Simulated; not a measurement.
Ba2HN (from a published structure, hydrogen sites as listed), relaxed with r2SCAN, was run under altered settings. All numbers are computed, without spin polarisation but where a row says otherwise.

```xyz
4
Lattice="2.0038 1.1569 6.9065 -2.0038 1.1569 6.9065 0.0000 -2.3138 6.9065" Properties=species:S:1:pos:R:3 pbc="T T T"
Ba    0.0000    0.0000    4.9536
Ba    0.0000    0.0000   15.7658
H     0.0000    0.0000    0.0000
N     0.0000    0.0000   10.3597
```

The base run's other keys:
```yaml
kpoints:
  mp_grid: { grid: [4, 4, 4] }
hamiltonian:
  xc: hse06
scf:
  occupations: { method: fixed }
  n_extra_bands: 5
```

It takes 17 iterations with 1907 plane waves at 420 eV and 13 k points, and leaves a mean stress of -0.35 GPa. The gap over this mesh is 1.977 eV. It ran on 4 threads of Arm Neoverse N1, with other jobs on the host.

Outcomes, with energy and stress as changes against the base:

| setting | outcome | ΔF (meV/atom) | Δ mean stress (GPa) | gap on the mesh (eV) | iterations | wall time |
| --- | --- | --- | --- | --- | --- | --- |
| PBE hybrid, exx coeff 0.75, omega 0.1 1/Å | converged | – | -1.7 | 4.997 | 28 | 41 s |
| scf.n_extra_bands: 0 | converged | 0.0 | 0.0 | 1.977 | 21 | 29 s |

A dash marks a value that wasn't obtained or can't be compared. Stress is positive in compression. The base took 30 s.

- PBE hybrid, exx coeff 0.75, omega 0.1 1/Å. That is 75 % exact exchange, screened with ω = 0.1 1/Å, against HSE06's 25 % screened at 0.208 1/Å. The mean stress moves by -1.7 GPa and the gap on the mesh by +3.020 eV (to 4.997). Totals of different functionals aren't comparable. The program warns that on this mesh the truncation of the exchange isn't bounded, so part of the change can be an error of the mesh.

Within 1 meV an atom, 0.1 GPa and 0.005 eV of the base stay: scf.n_extra_bands: 0.

The runs are scalar-relativistic, without spin-orbit coupling.

The program warns that its thresholds are loose for a hybrid's stress.
